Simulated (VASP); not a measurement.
The system is Th.

```xyz
1
Lattice="-2.0550 2.0550 2.0550 2.0550 -2.0550 2.0550 2.0550 2.0550 -2.0550" Properties=species:S:1:pos:R:3 pbc="T T T"
Th    0.0000    0.0000    0.0000
```

This isn't the form of Th at room conditions, which is fcc.

Base run:

| Item | Value |
| --- | --- |
| Program | VASP 6.6.1 |
| Functional | PBE |
| Potentials or basis | VASP PAW PBE potentials, release 64 (Th) |
| Cutoff | 520 eV |
| k mesh | 8 × 8 × 8 |
| Occupations | fermi-dirac, width 0.03 eV |
| Spin | no spin polarisation |

Its results: band gap on the k mesh none (metal or under the smearing width); pressure -4.1 GPa.

Q: The run is repeated on the same cell with these changes: k mesh from 8 × 8 × 8 to 3 × 3 × 3; further incar settings from ALGO = Normal; EDIFF = 1e-08; NBANDS = 12 to ALGO = Fast; EDIFF = 1e-08; NBANDS = 12. What comes out?

A: Band gap on the k mesh none (metal or under the smearing width); pressure -6.1 GPa.

Caveats: some runs use coarse meshes; spin-orbit coupling is left out, which moves the levels of the heavy elements.

Of two timed runs behind this, the shorter took 20 s of wall time and the longer 35 s, on one MPI rank of Intel Xeon Platinum 8375C (Ice Lake). Launch command: `mpirun -np 1 vasp_std > vasp.out`. The hosts were shared with other jobs, which can slow a run.
